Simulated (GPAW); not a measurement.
# FeO (Wuestite) (Fm-3m) in GPAW: notebook

Aim: see how the results for FeO (Wuestite) move with the level of theory and the settings. Levels: revTPSS+D3, AM05, PBE, PBEint. Tasks: equation of state, band structure, phonons.

Everything below comes from runs of GPAW 26.7.0. Logs are shortened: lines on timing, memory, paths and dates and some standing lists are left out, and cuts for length are marked. The log counts tension as positive stress, the text compression.

### Step 1. The structure

The structure is cubic, space group Fm-3m (No. 225). The conventional cell has a = 4.311 Å, b = 4.311 Å, c = 4.311 Å, α = 90.00°, β = 90.00°, γ = 90.00°. Fe (site symmetry m-3m) is surrounded by 6 O at 2.16 Å. O (site symmetry m-3m) is surrounded by 6 Fe at 2.16 Å.

### Step 2. Equation of state, revTPSS+D3, collinear spin, ferromagnetic start

File run.py:

```python
from ase import Atoms
from ase.calculators.mixing import SumCalculator
from ase.eos import EquationOfState
from ase.io import Trajectory
from ase.units import GPa
from dftd3.ase import DFTD3
from gpaw import GPAW, PW

atoms = Atoms(['Fe', 'O'],
              cell=[[0.0, 2.1554, 2.1554],
                    [2.1554, 0.0, 2.1554],
                    [2.1554, 2.1554, 0.0]],
              scaled_positions=[[0.0, 0.0, 0.0],
                                [0.5, 0.5, 0.5]],
              pbc=True)
atoms.set_initial_magnetic_moments([3.0, 0.0])

traj = Trajectory('eos.traj', 'w')
volumes, energies = [], []
for x in [0.94, 0.96, 0.98, 1.0, 1.02, 1.04, 1.06]:
    a = atoms.copy()
    a.set_cell(atoms.cell * x**(1 / 3), scale_atoms=True)
    calc = GPAW(mode=PW(800),
                xc='MGGA_X_REVTPSS+MGGA_C_REVTPSS',
                kpts={'size': (9, 9, 9), 'gamma': True},
                occupations={'name': 'fermi-dirac', 'width': 0.05},
                nbands=17,
                convergence={'density': 1e-05, 'energy': 1e-05},
                eigensolver='davidson',
                maxiter=150,
                txt=f'eos-{x:.2f}.txt')
    a.calc = SumCalculator([calc, DFTD3(method='revtpss', damping='d3zero')])
    energies.append(a.get_potential_energy())
    volumes.append(a.get_volume())
    p = -a.get_stress()[:3].mean() / GPa
    calc.write(f'eos-{x:.2f}.gpw')
    traj.write(a)
    print(f'{x:.2f} {volumes[-1]:10.4f} A^3 {energies[-1]:14.6f} eV {p:9.3f} GPa', flush=True)

v0, e0, B = EquationOfState(volumes, energies, eos='birchmurnaghan').fit()
print(f'V0 = {v0:.4f} A^3, E0 = {e0:.6f} eV, B0 = {B / GPa:.2f} GPa')
```

Potentials or basis: GPAW PAW data sets (gpaw-data 1.2.1), pw.

Command:

```console
> OMP_NUM_THREADS=1 python run.py
```

Log:

```text
__  _  _
 | _ |_)|_||  |
 |__||  | ||/\| - 26.7.0

Input parameters:
  mode=PW(ecut=800.0),
  convergence={'density': 1e-05, 'energy': 1e-05},
  eigensolver=Davidson(niter=2),
  kpts=MonkhorstPack(size=(9, 9, 9), gamma=True),
  maxiter=150,
  nbands=17,
  occupations=Occupations(name='fermi-dirac', width=0.05),
  xc=XC(name='MGGA_X_REVTPSS+MGGA_C_REVTPSS')

Diagonalizing LCAO Hamiltonian
Converting LCAO to pw mode

              O

       Fe

Atoms  # Å, Bohr magnetons
|   | symbol |        x |        y |        z |    initial magnetic moments |
|---|--------|----------|----------|----------|-----------------------------|
| 0 |     Fe | 0.000000 | 0.000000 | 0.000000 | ( 0.0000,  0.0000,  3.0000) |
| 1 |      O | 2.126269 | 2.126269 | 2.126269 | ( 0.0000,  0.0000,  0.0000) |

Unit cell  # Å
| periodic |        x |        y |        z |  lengths |    angles |
|----------|----------|----------|----------|----------|-----------|
|      yes | 0.000000 | 2.126269 | 2.126269 | 3.006999 | 60.000000 |
|      yes | 2.126269 | 0.000000 | 2.126269 | 3.006999 | 60.000000 |
|      yes | 2.126269 | 2.126269 | 0.000000 | 3.006999 | 60.000000 |

Number of symmetries: 48
Symmetry operations  # r_c * U_cc + t_c -> r_c
|    | kind |            matrix            |
|----|------|------------------------------|
|  0 |  σ   |  1, 0, 0,  1, 0,-1,  1,-1, 0 |
|  1 |  C2  |  1, 0, 0,  1,-1, 0,  1, 0,-1 |
|  2 |  E   |  1, 0, 0,  0, 1, 0,  0, 0, 1 |
|  3 |  σ   |  1, 0, 0,  0, 0, 1,  0, 1, 0 |
|  4 |  C4  |  1, 0,-1,  1, 0, 0,  1,-1, 0 |
|  5 |  S6  |  1, 0,-1,  1,-1, 0,  1, 0, 0 |
|  6 |  σ   |  1, 0,-1,  0, 1,-1,  0, 0,-1 |
|  7 |  C3  |  1, 0,-1,  0, 0,-1,  0, 1,-1 |
|  8 |  S6  |  1,-1, 0,  1, 0, 0,  1, 0,-1 |
|  9 |  C4  |  1,-1, 0,  1, 0,-1,  1, 0, 0 |
| 10 |  C3  |  1,-1, 0,  0,-1, 1,  0,-1, 0 |
| 11 |  σ   |  1,-1, 0,  0,-1, 0,  0,-1, 1 |
| 12 |  σ   |  0, 1, 0,  1, 0, 0,  0, 0, 1 |
| 13 |  C4  |  0, 1, 0,  0, 1,-1, -1, 1, 0 |
| 14 |  C3  |  0, 1, 0,  0, 0, 1,  1, 0, 0 |
| 15 |  S6  |  0, 1, 0, -1, 1, 0,  0, 1,-1 |
| 16 |  C2  |  0, 1,-1,  1, 0,-1,  0, 0,-1 |
| 17 |  σ   |  0, 1,-1,  0, 1, 0, -1, 1, 0 |
| 18 |  S4  |  0, 1,-1,  0, 0,-1,  1, 0,-1 |
| 19 |  C4  |  0, 1,-1, -1, 1, 0,  0, 1, 0 |
| 20 |  C3  |  0, 0, 1,  1, 0, 0,  0, 1, 0 |
| 21 |  σ   |  0, 0, 1,  0, 1, 0,  1, 0, 0 |
| 22 |  S6  |  0, 0, 1,  0,-1, 1, -1, 0, 1 |
| 23 |  C4  |  0, 0, 1, -1, 0, 1,  0,-1, 1 |
| 24 |  S4  |  0, 0,-1,  1, 0,-1,  0, 1,-1 |
| 25 |  C3  |  0, 0,-1,  0, 1,-1,  1, 0,-1 |
| 26 |  C2  |  0, 0,-1,  0,-1, 0, -1, 0, 0 |
| 27 |  S6  |  0, 0,-1, -1, 0, 0,  0,-1, 0 |
| 28 |  S4  |  0,-1, 1,  1,-1, 0,  0,-1, 0 |
| 29 |  C4  |  0,-1, 1,  0, 0, 1, -1, 0, 1 |
| 30 |  C2  |  0,-1, 1,  0,-1, 0,  1,-1, 0 |
| 31 |  σ   |  0,-1, 1, -1, 0, 1,  0, 0, 1 |
| 32 |  C3  |  0,-1, 0,  1,-1, 0,  0,-1, 1 |
| 33 |  S6  |  0,-1, 0,  0, 0,-1, -1, 0, 0 |
| 34 |  S4  |  0,-1, 0,  0,-1, 1,  1,-1, 0 |
| 35 |  C2  |  0,-1, 0, -1, 0, 0,  0, 0,-1 |
| 36 |  C2  | -1, 1, 0,  0, 1, 0,  0, 1,-1 |
| 37 |  S6  | -1, 1, 0,  0, 1,-1,  0, 1, 0 |
| 38 |  S4  | -1, 1, 0, -1, 0, 1, -1, 0, 0 |
| 39 |  C3  | -1, 1, 0, -1, 0, 0, -1, 0, 1 |
| 40 |  S6  | -1, 0, 1,  0, 0, 1,  0,-1, 1 |
| 41 |  C2  | -1, 0, 1,  0,-1, 1,  0, 0, 1 |
| 42 |  C3  | -1, 0, 1, -1, 1, 0, -1, 0, 0 |
| 43 |  S4  | -1, 0, 1, -1, 0, 0, -1, 1, 0 |
| 44 |  C2  | -1, 0, 0,  0, 0,-1,  0,-1, 0 |
| 45 |  i   | -1, 0, 0,  0,-1, 0,  0, 0,-1 |
| 46 |  σ   | -1, 0, 0, -1, 1, 0, -1, 0, 1 |
| 47 |  C2  | -1, 0, 0, -1, 0, 1, -1, 1, 0 |

BZ-sampling:
  Number of BZ points: 729
  Number of IBZ points: 35

  Monkhorst-Pack size: [9, 9, 9]
  Monkhorst-Pack shift: [0, 0, 0]

K-points  # in reciprocal-cell coordinates
|     |                                coordinates |     weight |
|-----|--------------------------------------------|------------|
|   0 | (  0.00000000,   0.00000000,   0.00000000) | 0.00137174 |
|   1 | (  0.11111111,   0.11111111,   0.00000000) | 0.00823045 |
|   2 | (  0.11111111,   0.11111111,   0.11111111) | 0.01097394 |
|   3 | (  0.22222222,   0.11111111,   0.11111111) | 0.01646091 |
|   4 | (  0.22222222,   0.22222222,   0.00000000) | 0.00823045 |
|   5 | (  0.22222222,   0.22222222,   0.11111111) | 0.03292181 |
|   6 | (  0.22222222,   0.22222222,   0.22222222) | 0.01097394 |
|   7 | (  0.33333333,   0.22222222,   0.11111111) | 0.03292181 |
|   8 | (  0.33333333,   0.22222222,   0.22222222) | 0.03292181 |
|   9 | (  0.33333333,   0.33333333,  -0.33333333) | 0.01646091 |
| ... |                                            |            |
|  34 | (  0.44444444,   0.44444444,   0.44444444) | 0.01097394 |

Plane wave coefficients: 1002
Cutoff: 800.0 eV

Spin-components: 2 (collinear spins)
Bands:           17
Projectors:      11
Spin-degeneracy: 1
Datatype:        complex128

Parallelization:
  kpt:    1
  domain: 1
  band:   1

Density:
  Valence electrons: 14.0
  Components: 2
  Grid points: [20 20 20]
  Charge: 0.0  # |e|

Potential:
  Grid points: [20 20 20]

species:
  Fe:
    name:    Iron
    Z:       26.0
    valence: 8
    core:    18
    charge:  0.0  # [|e|]
    compensation charges:
      type: gauss
      rc: 0.33  # [Å]
      lmax: 2
    cutoffs:
      filter: 2.06  # [Å]
      core: 2.67  # [Å]
    projectors
    | kind |    occ | energy [eV] | rcut [Å] |
    |------|--------|-------------|----------|
    |   4s |  2.000 |      -5.291 |    1.164 |
    |   4p |  0.000 |      -1.326 |    1.058 |
    |   3d |  6.000 |      -7.505 |    1.058 |
    |    s |        |      21.920 |    1.164 |
    |    p |        |      25.885 |    1.058 |
    |    d |        |      19.706 |    1.058 |

    Using partial waves for Fe as LCAO basis

  O:
    name:    Oxygen
    Z:       8.0
    valence: 6
    core:    2
    charge:  0.0  # [|e|]
    compensation charges:
      type: gauss
      rc: 0.21  # [Å]
      lmax: 2
    cutoffs:
      filter: 1.17  # [Å]
      core: 0.83  # [Å]
    projectors
    | kind |    occ | energy [eV] | rcut [Å] |
    |------|--------|-------------|----------|
    |   2s |  2.000 |     -23.961 |    0.688 |
    |   2p |  4.000 |      -9.029 |    0.598 |
    |    s |        |       3.251 |    0.688 |
    |    p |        |      18.182 |    0.598 |
    |    d |        |       0.000 |    0.619 |

    Using partial waves for O as LCAO basis

Reference energy: -36660.306901  # eV

eigensolver:
  Davidson
  Converge bands: occupied
  niter=2

density mixing:
  MSR1-Mixer
  Pratt-step length: 0.05
  Maximum mixing coefficient: 0.75
  Old densities: 10
  SVD Regularization: 0.005
  Good broyden scale: 1.0
  Trust region scale: 1.0
  Backstep threshold: 4.0
  History deletion threshold: 6.0
  Fourier metric: weight=20.0, sigma=0.015

occupation numbers:
  Fermi-Dirac:
    width: 0.0500  # eV

poisson solver:
  ecut: 6400.0  # eV

xc functional:
  name: MGGA_X_REVTPSS+MGGA_C_REVTPSS with 2 nearest neighbor stencil

convergence criteria:
- Maximum integral of absolute [dens]ity change: 1e-05 electrons / valence electron
- Maximum [total energy] change in last 3 cyles: 1e-05 eV / valence electron
- Maximum integral of absolute [eigenst]ate change: 4e-08 eV^2 / valence electron
maximum number of iterations: 150

SCF iterations
|iter     | |      energy | eigst |  dens |  magmom |
|---------|-|-------------|-------|-------|---------|
|iter:   1| |   71.152967 | +3.49 |       |  +3.0024|
|iter:   2| |   43.584518 | +1.53 | -0.11 |  +2.8501|
|iter:   3| |   37.000835 | +1.94 | -0.23 |  +2.4676|
|iter:   4| |  -31.841002 | +1.27 | -0.68 |  +2.5087|
|iter:   5| |  -25.480569 | -0.37 | -0.38 |  +2.5808|
|iter:   6| |  -22.529395 | -1.51 | -0.42 |  +2.6563|
|iter:   7| |  -21.714847 | -2.20 | -0.46 |  +2.6929|
|iter:   8| |  -21.530724 | -3.25 | -0.47 |  +2.7144|
|iter:   9| |  -19.066905 | -1.83 | -0.48 |  +2.8154|
|iter:  10| |  -21.045958 | -2.07 | -0.52 |  +2.7555|
|iter:  11| |  -15.559676 | -1.01 | -0.48 |  +3.0268|
|iter:  12| |  -18.304764 | -1.65 | -0.69 |  +2.8830|
|iter:  13| |  -14.389317 | -0.94 | -0.57 |  +3.2746|
|iter:  14| |  -14.602776 | -1.78 | -0.96 |  +3.5564|
|iter:  15| |  -14.599833 | -2.91 | -1.19 |  +3.8116|
|iter:  16| |  -14.595642 | -3.17 | -1.55 |  +3.9932|
|iter:  17| |  -14.597841 | -4.53 | -2.15 |  +3.9921|
|iter:  18| |  -14.598085 | -4.78 | -2.52 |  +4.0023|
|iter:  19| |  -14.598093 | -5.67 | -3.34 |  +4.0027|
|iter:  20| |  -14.598093c| -6.70 | -3.84 |  +4.0025|
|iter:  21| |  -14.598093c| -7.62c| -4.72 |  +4.0026|
|iter:  22| |  -14.598093c| -8.42c| -5.09c|  +4.0026|

Converged in 22 steps
Energy contributions relative to reference atoms: (reference = -36660.306901)

Energy contributions:
  Kinetic:          26.588957
  Coulomb:         -23.178699
  Zero:              0.325621
  External:          0.000000
  Xc:              -18.329383
  Entropy:          -0.009177
  Spinorbit:         0.000000
  ----------------------------
  Free energy:     -14.602682
  Extrapolated:    -14.598093

dipole moment: (-10.250557, -10.250557, -10.250557)  # |e|*Ang

Total magnetic moment: (0.000000, 0.000000, 4.002639)

Local magnetic moments
|        x |        y |        z |
|----------|----------|----------|
| 0.000000 | 0.000000 | 3.563446 |  # Fe   0
| 0.000000 | 0.000000 | 0.224521 |  # O    1

Fermi level: 9.883
Eigenvalues  # (at kpt = [0.000, 0.000, 0.000])
| band index |      eig [eV] | occ [0-1] |      eig [eV] | occ [0-1] |
|------------|---------------|-----------|---------------|-----------|
|          0 |       -12.049 |     1.000 |       -11.501 |     1.000 |
|          1 |         5.672 |     1.000 |         6.252 |     1.000 |
|          2 |         5.672 |     1.000 |         6.252 |     1.000 |
|          3 |         5.672 |     1.000 |         6.252 |     1.000 |
|          4 |         5.753 |     1.000 |         9.102 |     1.000 |
|          5 |         5.753 |     1.000 |         9.102 |     1.000 |
|          6 |         5.753 |     1.000 |         9.102 |     1.000 |
|          7 |         6.010 |     1.000 |        10.364 |     0.000 |
|          8 |         6.010 |     1.000 |        10.364 |     0.000 |
|          9 |         9.709 |     0.970 |        10.727 |     0.000 |
|         10 |        24.466 |     0.000 |        24.694 |     0.000 |
|         11 |        26.929 |     0.000 |        28.172 |     0.000 |
|         12 |        26.929 |     0.000 |        28.172 |     0.000 |
|         13 |        26.929 |     0.000 |        28.172 |     0.000 |
|         14 |        31.284 |     0.000 |        33.043 |     0.000 |
|         15 |        31.284 |     0.000 |        33.043 |     0.000 |
|         16 |        31.284 |     0.000 |        33.043 |     0.000 |

No gap
No difference between direct/indirect transitions

Stress tensor  # eV/Ang^3
|         x |         y |         z |
|-----------|-----------|-----------|
| -0.027573 |  0.000000 |  0.000000 |
|  0.000000 | -0.027573 | -0.000000 |
|  0.000000 | -0.000000 | -0.027573 |

# Writing to eos-0.96.gpw (mode='')
```

Wall time 16 min (1 thread of Arm Neoverse V1, shared host); peak memory 0.65 GiB.

Results:

```yaml
Equilibrium_volume: "9.61 Å³/atom (rough: see the caveat)"
Bulk_modulus: 1189 GPa (rough)
```

Energy against volume, from the lowest point:
```tsv
volume (Å³/atom)	energy (meV/atom)
9.413	54.26
9.613	50.13
9.813	51.93
10.013	58.86
10.214	70.60
10.414	85.92
10.614	0.00
```

Caveat: the energies scatter about the fit; the fit is doubtful: noisy points or a state that changes with volume; the PAW data sets were made with another functional, which shifts forces and pressure a little.

### Step 3. Equation of state, AM05, collinear spin, ferromagnetic start

File run.py:

```python
from ase.eos import EquationOfState
from ase.io import Trajectory, read
from ase.units import GPa
from gpaw import GPAW, PW, setup_paths

setup_paths.insert(0, '.')

atoms = read('FeO.cif')
atoms.set_initial_magnetic_moments([3.0, 0.0])

traj = Trajectory('eos.traj', 'w')
volumes, energies = [], []
for x in [0.94, 0.96, 0.98, 1.0, 1.02, 1.04, 1.06]:
    a = atoms.copy()
    a.set_cell(atoms.cell * x**(1 / 3), scale_atoms=True)
    calc = GPAW(mode=PW(800),
                xc='AM05',
                kpts={'size': (9, 9, 9), 'gamma': True},
                occupations={'name': 'fermi-dirac', 'width': 0.05},
                nbands=17,
                convergence={'density': 1e-05, 'energy': 1e-05},
                maxiter=150,
                txt=f'eos-{x:.2f}.txt')
    a.calc = calc
    energies.append(a.get_potential_energy(force_consistent=True))
    volumes.append(a.get_volume())
    p = -a.get_stress()[:3].mean() / GPa
    calc.write(f'eos-{x:.2f}.gpw')
    traj.write(a)
    print(f'{x:.2f} {volumes[-1]:10.4f} A^3 {energies[-1]:14.6f} eV {p:9.3f} GPa', flush=True)

v0, e0, B = EquationOfState(volumes, energies, eos='birchmurnaghan').fit()
print(f'V0 = {v0:.4f} A^3, E0 = {e0:.6f} eV, B0 = {B / GPa:.2f} GPa')
```

File FeO.cif:

```cif
data_FeO
_cell_length_a 3.04819591
_cell_length_b 3.04819591
_cell_length_c 3.04819591
_cell_angle_alpha 60.00000000
_cell_angle_beta 60.00000000
_cell_angle_gamma 60.00000000
_space_group_name_H-M_alt 'P1'
_space_group_name_Hall 'P 1'
_space_group_IT_number 1
loop_
_space_group_symop_operation_xyz
'x,y,z'
loop_
_atom_site_label
_atom_site_type_symbol
_atom_site_symmetry_multiplicity
_atom_site_Wyckoff_symbol
_atom_site_fract_x
_atom_site_fract_y
_atom_site_fract_z
_atom_site_occupancy
Fe1 Fe 1 a 0.0000000000 0.0000000000 0.0000000000 1
O1 O 1 a 0.5000000000 0.5000000000 0.5000000000 1
```

Potentials or basis: PAW data sets generated in the run's folder for this functional, pw.

Command:

```console
> gpaw-setup -f AM05 Fe O
> OMP_NUM_THREADS=1 python run.py
```

Run time: 3.5 min. Hardware: 1 thread of Arm Neoverse V1, shared host; peak memory 0.25 GiB.

The run converged. Its results:

| Item | Value |
| --- | --- |
| Equilibrium volume | 9.69 Å³/atom |
| Bulk modulus | 208 GPa |
| Pressure derivative of the bulk modulus | 4.7 |

Energy against volume, from the lowest point:
| volume (Å³/atom) | energy (meV/atom) |
| --- | --- |
| 9.413 | 5.15 |
| 9.613 | 0.00 |
| 9.813 | 0.52 |
| 10.013 | 5.95 |
| 10.214 | 15.95 |
| 10.414 | 29.81 |
| 10.614 | 47.24 |

### Step 4. Band structure, PBE, collinear spin, ferromagnetic start

File run.py:

```python
from ase import Atoms
from ase.dft.bandgap import bandgap
from ase.io import write
from gpaw import GPAW

atoms = Atoms(['Fe', 'O'],
              cell=[[0.0, 2.1554, 2.1554],
                    [2.1554, 0.0, 2.1554],
                    [2.1554, 2.1554, 0.0]],
              scaled_positions=[[0.0, 0.0, 0.0],
                                [0.5, 0.5, 0.5]],
              pbc=True)
atoms.set_initial_magnetic_moments([3.0, 0.0])

calc = GPAW(mode='lcao',
            h=0.2,
            basis='dz(dzp)',
            xc='PBE',
            kpts={'size': (9, 9, 9), 'gamma': True},
            occupations={'name': 'fermi-dirac', 'width': 0.05},
            convergence={'density': 1e-05, 'energy': 1e-05},
            maxiter=150,
            txt='gpaw.txt')
atoms.calc = calc
energy = atoms.get_potential_energy()
forces = atoms.get_forces()
calc.write('gs.gpw')
write('result.traj', atoms)
print(f'Energy: {energy:.6f} eV')
print('Forces (eV/A):')
print(forces.round(4))
print('Moments:', calc.get_magnetic_moments().round(3))
print('Fermi level:', round(calc.get_fermi_level(), 4), 'eV')
print(f'Gap: {bandgap(calc)[0]:.4f} eV, direct: {bandgap(calc, direct=True)[0]:.4f} eV')

path = atoms.cell.bandpath('GXWKGLUWLK,UX', npoints=60, eps=1e-4)
bs_calc = calc.fixed_density(kpts=path, symmetry='off', txt='bands.txt')
bs = bs_calc.band_structure()
bs.write('bs.json')
print(f'Gap on the path: {bandgap(bs_calc)[0]:.4f} eV')
```

Potentials or basis: GPAW PAW data sets (gpaw-data 1.2.1), lcao:dz(dzp).

Command:

```console
> OMP_NUM_THREADS=1 python run.py
```

Run time: 21 s. Hardware: 1 thread of Arm Neoverse V1, shared host; peak memory 0.15 GiB.

The run converged, but some of its settings lie outside the range that counts as converged, so its numbers aren't taken as properties of the crystal.

What came out:

* Free energy: -14.2729 eV
* Band gap along the path: none (metal or under the smearing width)
* Net moment: 4.00 μB per cell
* Site moments: Fe +3.52; O +0.24 μB

Caveat: the real-space grid adds noise to forces; the basis of atomic orbitals isn't converged, which shifts pressures, moduli and gaps; a cell with one magnetic atom can't hold antiferromagnetic order, which such compounds often take; semilocal functionals often make such compounds metallic where correlation or magnetic order opens a gap, which also shifts bond lengths.

(Part 1 of 2 ends here.)
